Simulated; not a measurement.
# HgTe (I-4m2): settings compared, part 2 of 2

The steps go on from the part before.

## Step 11: Band structure, PBEsol, spin-orbit coupling, no magnetisation

input.yaml

```yaml
crystal:
  lattice:
    - [-3.045603, 3.045603, 1.55941]
    - [3.045603, -3.045603, 1.55941]
    - [3.045603, 3.045603, -1.55941]
  atoms:
    - { symbol: Hg, position: [0.75, 0.25, 0.5] }
    - { symbol: Te, position: [0.0, 0.0, 0.0] }
hamiltonian:
  xc: pbesol
  pseudopotentials: { kind: paw_fr }
magnetization:
  noncollinear: true
  spin_orbit: true
kpoints:
  mp_grid: { grid: [10, 10, 10] }
  band_path:
    path:
      - [[0.0, 0.0, 0.0], [0.0, 0.0, 0.5], [-0.5, 0.5, 0.5], [0.0, 0.0, 0.0], [0.3155411497, 0.3155411497, -0.3155411497], [0.25, 0.25, 0.25], [0.0, 0.5, 0.0], [-0.3155411497, 0.6844588503, 0.3155411497], [-0.5, 0.5, 0.5]]
      - [[0.0, 0.0, 0.5], [0.25, 0.25, 0.25]]
    npoints: 14
scf:
  occupations: { method: fermi_dirac, width: 0.05 }
  n_extra_bands: 6
output:
  forces: true
  stress: true
  eigenvalues: true
  fatbands: true
```

Potentials or basis: built-in PAW.

The run is started by

```sh
dft run input.yaml --threads 2 --pin off --max-ram 5632MiB --backend cpu --events-out ev --progress --plain --runs-dir out
```

What it wrote:

```text
Warning: RAYON_NUM_THREADS=2 ignored (pool sized by the plan → 2); use --threads N
scf.n_extra_bands = 6 over 36 filled bands (N_el = 36.0): the run solves 42 bands
Engine: dft, aarch64-unknown-linux-gnu
Pseudopotentials: kind: paw_fr
Pseudopotential: Hg, paw_fr, valence charge 20, recommended cutoff 420 eV (normal), Hg.paw#standard-fr
Pseudopotential: Te, paw_fr, valence charge 16, recommended cutoff 420 eV (normal), Te.paw#standard-fr
Functional definition: PBEsol
  exchange = pbesol_x
  correlation = pbesol_c
non-collinear run that drives no moment, with spin-orbit: no starting moment large enough to seed its density (crystal.atoms[].spin), no starting occupations that ask for one, no magnetisation constraint and no magnetic field, so the semilocal B_xc is pinned to zero
Crystal: 2 atoms, lattice volume = 57.858 Å³
Basis set: ecut = 420 eV, 1133 PW (Γ), exchange–correlation on 64×64×64 points (8 copies of the dense FFT grid, shifted against one another)
Bands: 42, of which v1, the nominal top of the filled ones, is band 36 counted from 1 (35 counted from 0)
Symmetry: 8 space group operations + 8 with time reversal
Magnetic group: BNS 119.316 (UNI 976), of the structure as read, at distance tolerance 3.9e-5 Å
k-points: 102 of 1000 (time reversal used)
Projection manifold: j_resolved (fully-relativistic pseudo-atomic orbitals)
Non-local potential: Hg, projectors of the file, l = 0: 3, l = 1: 4, l = 2: 4, l = 3: 2
Non-local potential: Te, projectors of the file, l = 0: 2, l = 1: 4, l = 2: 4, l = 3: 4
PAW form: soft (Blöchl's): semilocal exchange-correlation on the pseudo side does not see the compensation charge
PAW frozen core: Hg, regenerated for the run's functional, and the local potential with it (the file was generated under x = pbe(κ = 0.804, μ = 0.2195149727645171), c = pbe(β = 0.06672455060314922))
PAW frozen core: Te, regenerated for the run's functional, and the local potential with it (the file was generated under x = pbe(κ = 0.804, μ = 0.2195149727645171), c = pbe(β = 0.06672455060314922))
PAW one-centre angular grid: Hg, 590 points (default); XC on 64 Gauss nodes
PAW one-centre angular grid: Te, 590 points (default); XC on 64 Gauss nodes
Initial density: superposition of atomic densities (chi_scale 0.1, normalization cell, long waves kept (reshape's long-wave potential 0.00 eV rms))
Initial wavefunctions: pseudopotential atomic-orbital guess
Functional: x = pbesol(κ = 0.804, μ = 0.12345679012345678), c = pbesol(β = 0.046)
SCF iter   1: F=—  HF=-20612.045775 eV  |F-HF|=—  |Δ(HF+E_count)|=         —  Δρ=1.68e-2  dr2=2.45e-1  dr2_m=0.00e0 (ungated)  ethr=3.10e-3  |M|=0.00e0 ∫|m|=0.00e0 μB  |m|>n=0.0e0 m-floor=0.0e0 τ_xc=0.0e0  β_m=0.30  ⟨swp⟩=9.9  Hψ=21589  notcnv=0
preconditioner: auto → Kerker (q_TF=auto, 2.521 Å⁻¹)  [metal: Δε(μ)=0.010 eV  Ē_g=8.954 eV  σ=0.050 eV  W_gap=0.05  n_scr=16 (ndim 8)  ℏωp=20.7 eV  f_vac=0.000  D(μ)=1.09/eV (n_scr^D=4)]
spin=Noncollinear: Kerker preconditioning applied to the charge; magnetization (m_x, m_y, m_z) channels mix plain (no charge-response kernel on spin).
SCF iter   2: F=—  HF=-20612.021492 eV  |F-HF|=—  |Δ(HF+E_count)|=   2.43e-2  Δρ=1.28e-2  dr2=1.46e-1  dr2_m=0.00e0 (ungated)  ethr=6.80e-4  |M|=0.00e0 ∫|m|=0.00e0 μB  |m|>n=0.0e0 m-floor=0.0e0 τ_xc=0.0e0  β_m=0.65  ⟨swp⟩=1.3  Hψ=5167  notcnv=0  defer=9
SCF iter   3: F=—  HF=-20611.981040 eV  |F-HF|=—  |Δ(HF+E_count)|=   4.05e-2  Δρ=3.18e-3  dr2=4.00e-3  dr2_m=0.00e0 (ungated)  ethr=4.04e-4  |M|=0.00e0 ∫|m|=0.00e0 μB  |m|>n=0.0e0 m-floor=0.0e0 τ_xc=0.0e0  β_m=0.82  ⟨swp⟩=2.5  Hψ=6427  notcnv=0  defer=48
SCF iter   4: F=—  HF=-20611.981908 eV  |F-HF|=—  |Δ(HF+E_count)|=   8.68e-4  Δρ=1.25e-3  dr2=1.40e-3  dr2_m=0.00e0 (ungated)  ethr=1.11e-5  |M|=0.00e0 ∫|m|=0.00e0 μB  |m|>n=0.0e0 m-floor=0.0e0 τ_xc=0.0e0  β_m=0.77  ⟨swp⟩=2.1  Hψ=8188  notcnv=0  defer=92
SCF iter   5: F=—  HF=-20611.981555 eV  |F-HF|=—  |Δ(HF+E_count)|=   3.53e-4  Δρ=3.51e-4  dr2=1.10e-4  dr2_m=0.00e0 (ungated)  ethr=3.90e-6  |M|=0.00e0 ∫|m|=0.00e0 μB  |m|>n=0.0e0 m-floor=0.0e0 τ_xc=0.0e0  β_m=0.88  ⟨swp⟩=2.0  Hψ=5507  notcnv=0  defer=92
SCF iter   6: F=—  HF=-20611.981552 eV  |F-HF|=—  |Δ(HF+E_count)|=   3.25e-6  Δρ=1.30e-4  dr2=1.31e-5  dr2_m=0.00e0 (ungated)  ethr=3.05e-7  |M|=0.00e0 ∫|m|=0.00e0 μB  |m|>n=0.0e0 m-floor=0.0e0 τ_xc=0.0e0  β_m=0.94  ⟨swp⟩=2.1  Hψ=6037  notcnv=0  defer=92
SCF iter   7: F=—  HF=-20611.981521 eV  |F-HF|=—  |Δ(HF+E_count)|=   3.12e-5  Δρ=3.28e-5  dr2=6.04e-7  dr2_m=0.00e0 (ungated)  ethr=3.65e-8  |M|=0.00e0 ∫|m|=0.00e0 μB  |m|>n=0.0e0 m-floor=0.0e0 τ_xc=0.0e0  β_m=0.97  ⟨swp⟩=2.0  Hψ=5789  notcnv=0  defer=92
SCF iter   8: F=-20611.981521 eV  HF=-20611.981521 eV  |F-HF|=1.13e-8  |Δ(HF+E_count)|=   1.39e-7  Δρ=9.44e-6  dr2=5.32e-8  dr2_m=0.00e0 (ungated)  ethr=2.78e-10  |M|=0.00e0 ∫|m|=0.00e0 μB  |m|>n=0.0e0 m-floor=0.0e0 τ_xc=0.0e0  ⟨swp⟩=8.9  Hψ=18305  notcnv=0
SCF 1 converged in 8 iterations: F = -20611.981521 eV  dr2 = 5.32e-8
NSCF: frozen V_eff on 128 k-points
SCF converged after 8 iterations
Magnetization: |M| = 0.0000 μB,  M = (+0.0000, +0.0000, +0.0000) μB
Absolute magnetization: 0.0000 μB (∫|m|)
  site 0: m = (+0.0000, +0.0000, +0.0000) μB, |m| = 0.0000 μB  (R = 1.29 Å)
  site 1: m = (+0.0000, +0.0000, +0.0000) μB, |m| = 0.0000 μB  (R = 1.29 Å)
Free energy (F): -20611.981521 eV
Harris-Foulkes:  -20611.981521 eV  (|F-HF|=1.13e-8)
Internal energy: -20611.971509 eV  (E = F + TS)
E sigma→0 (E₀):  -20611.976515 eV
Entropy (-TS):   -0.010011 eV (-5.006 meV/atom)
Fermi energy:    10.821491 eV
--- Per-component energies (eV) ---
  E_band       = -697.541598
  E_kinetic    = 783.920377
  E_local      = -3992.161110  (includes V_loc(G=0)·N_el)
  E_nonlocal   = -246.417280
  E_hartree    = 1969.764241
  E_xc         = -342.013899
  E_vxc        = -365.358885  (∫ρ·V_xc dr)
  E_paw        = -14417.273862  (= ΣΔE_a)
  E_vpaw       = -817.046430  (= ΣTr[D̂ρ^β])
  E_aug_tail   = 0.000663  (compensation charges beyond the density's cutoff)
  E_ewald      = -4368.503501
  E_core_change = 0.712862  (= ΣΔE_core)
  E_smearing   = -0.010011  (= −TS)
  E_closure    = -0.000000  (closes the sum)
  Σ components = -20611.981521   (vs F -20611.981521, Δ=0.00e0)
--- Forces (eV/Å), atoms counted from 1 ---
  atom   1  Hg    -0.00000000     0.00000000     0.00000000
  atom   2  Te     0.00000000     0.00000000     0.00000000
  max |Σ_I F_I| component: 6.51e-18 eV/Å
--- Stress (GPa, compression-positive) ---
       -4.888093       0.000000       0.000000
        0.000000      -4.888093       0.000000
        0.000000       0.000000      -1.018886
  P = ⅓ Tr σ = -3.5984 GPa (-35.984 kbar)
--- Band table (eV; the first three rows and the last of 102) ---
  k-point 0: bands = ["-103.6132", "-103.6132", "-65.7009", "-65.7009", "-47.3485", "-47.3485", "-47.3427", "-47.3427", "-26.9075", "-26.9075", "-26.8542", "-26.8542", "-25.4525", "-25.4525", "-25.4046", "-25.4046", "-25.3780", "-25.3780", "-1.5894", "-1.5894", "2.9334", "2.9334", "3.2015", "3.2015", "4.7981", "4.7981", "4.9030", "4.9030", "5.3439", "5.3439", "7.4178", "7.4178", "8.0665", "8.0665", "8.7063", "8.7063", "14.2913", "14.2913", "15.4537", "15.4537", "16.9446", "16.9446"]
  k-point 1: bands = ["-103.6132", "-103.6132", "-65.7009", "-65.7009", "-47.3485", "-47.3485", "-47.3427", "-47.3427", "-26.9075", "-26.9075", "-26.8542", "-26.8542", "-25.4525", "-25.4525", "-25.4046", "-25.4046", "-25.3780", "-25.3780", "-1.5480", "-1.5472", "2.9316", "2.9342", "3.1930", "3.1966", "4.7780", "4.8067", "4.8732", "4.8791", "5.3372", "5.3471", "6.7306", "6.7706", "8.3872", "8.4289", "9.1568", "9.1975", "14.2280", "14.2772", "15.4801", "15.5134", "16.5885", "16.7005"]
  k-point 2: bands = ["-103.6132", "-103.6132", "-65.7009", "-65.7009", "-47.3485", "-47.3485", "-47.3428", "-47.3428", "-26.9075", "-26.9074", "-26.8541", "-26.8541", "-25.4525", "-25.4525", "-25.4045", "-25.4045", "-25.3779", "-25.3779", "-1.4330", "-1.4316", "2.9290", "2.9343", "3.1736", "3.1766", "4.7005", "4.7539", "4.8161", "4.8446", "5.3124", "5.3447", "5.9210", "5.9481", "8.7678", "8.8235", "10.0381", "10.0707", "14.0863", "14.2008", "15.0833", "15.1847", "16.0338", "16.1478"]
  k-point 101: bands = ["-103.6132", "-103.6132", "-65.7009", "-65.7009", "-47.3486", "-47.3486", "-47.3429", "-47.3429", "-26.9073", "-26.9073", "-26.8538", "-26.8538", "-25.4524", "-25.4524", "-25.4043", "-25.4043", "-25.3776", "-25.3776", "-0.9784", "-0.9784", "2.9172", "2.9172", "3.5007", "3.5007", "4.7798", "4.7798", "5.3185", "5.3185", "5.4674", "5.4674", "6.3996", "6.3996", "6.5396", "6.5396", "6.5577", "6.5577", "13.9466", "13.9466", "18.0063", "18.0063", "18.8021", "18.8021"]
```

It took 96 s on 2 threads of Arm Neoverse N1, shared host; peak memory 0.75 GiB.

Results:

- Free energy: -20611.9815 eV
- Pressure: -3.6 GPa
- Band gap on the k mesh: none (metal or under the smearing width)

Stress tensor (GPa, compression positive):
```
-4.89  0.00  0.00
 0.00 -4.89  0.00
 0.00  0.00 -1.02
```

Levels at the corners of the path, in eV from the Fermi level:
```tsv
point	band 34	band 35	band 36	band 37	band 38	band 39
Γ	-2.75	-2.12	-2.12	3.47	3.47	4.63
X	-0.89	1.49	1.49	1.79	1.79	2.92
M	-4.28	-4.26	-4.26	3.13	3.13	7.18
Γ	-2.75	-2.12	-2.12	3.47	3.47	4.63
Z	-2.26	-2.19	-2.19	-1.93	-1.93	3.85
P	-2.63	-1.90	-1.71	2.02	2.47	2.86
N	-1.95	-1.04	-1.04	-0.16	-0.16	3.08
Z1	-2.26	-2.19	-2.19	-1.93	-1.93	3.85
M	-4.28	-4.26	-4.26	3.13	3.13	7.18
X	-0.89	1.49	1.49	1.79	1.79	2.92
P	-2.63	-1.90	-1.71	2.02	2.47	2.86
```

Caveat: the PAW data sets come from PBE, with cores solved anew for the run's functional, which leaves a small shift of forces and pressure.

## Step 12: Overview

| task | level | spin | cutoff (eV) | points for each segment of the path | gap on the mesh (eV) | pressure (GPa) |
| --- | --- | --- | --- | --- | --- | --- |
| band structure | r2SCAN | off | 500 | 14 | none | -1.1 |
| equation of state | r2SCAN | off | 500 | - | - | - |
| band structure | PBEsol | SOC, no magnetisation | 420 | 14 | none | -3.6 |

Alike in all rows: potentials or basis built-in PAW; cell as given; k mesh 10 × 10 × 10; smearing fermi-dirac 0.05 eV.

Caveats: the PAW data sets come from PBE, with cores solved anew for the run's functional, which leaves a small shift of forces and pressure (some runs); spin-orbit coupling is left out, which moves the levels of the heavy elements (some runs); the PAW data sets were made with another functional, which shifts forces and pressure a little (some runs).

Absolute energies hang on the potentials; compare differences alone.
